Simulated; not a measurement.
**AlRh under changes of volume**

One of the cells (13.196 Å³/atom); the others are scaled copies at fixed shape and fractional positions:

```
CELL_PARAMETERS angstrom
2.97732 0.00000 0.00000
0.00000 2.97732 0.00000
0.00000 0.00000 2.97732
ATOMIC_POSITIONS crystal
Rh 0.50000 0.50000 0.50000
Al 0.00000 0.00000 0.00000
```

The cell comes from a database or a generator and needn't be the stable form of this composition.

* Program: an electronic-structure code
* Functional: PBEsol
* Potentials or basis: built-in PAW
* Cutoff: 420 eV (not typed: the program's choice for these potentials)
* k mesh: 9 × 9 × 9
* Occupations: fermi-dirac, width 0.05 eV
* Spin: no spin polarisation

```csv
volume (Å³/atom),energy over the lowest point (meV/atom),pressure (GPa)
12.404,28.30,13.5
12.668,10.61,8.1
12.932,1.48,3.2
13.196,0.00,-1.2
13.460,5.34,-5.1
13.724,16.80,-8.7
13.988,?,?
```

**Question.** What does the run at 13.988 Å³/atom give?

**Answer.** Energy over the lowest point 33.75 meV/atom; pressure -11.8 GPa.

Worked out: A Birch-Murnaghan fit of order 3 (a polynomial in V^(-2/3)) to the other rows has its minimum at 13.12 Å³/atom with B0 = V·E''(V) = 213 GPa and B' = 4.6. It gives 33.71 meV/atom at 13.988 Å³/atom, against the run's 33.75, and -dE/dV = -11.8 GPa, against -11.8.

Energies are extrapolated to zero smearing.

Caveats: the PAW data sets come from PBE, with cores solved anew for the run's functional, which leaves a small shift of forces and pressure.

Time and hardware: 7 timed runs behind this (PBEsol single point; inputs of 2 atoms) took 1 to 1.6 s of wall time each (median 1.3 s), on one thread of Intel Xeon at 2.3 GHz. Launch command: `dft run input.yaml --threads 1 --pin off --max-ram 3584MiB --backend cpu --events-out ev --progress --plain --runs-dir out`. The hosts were shared with other jobs. The program was a development build.
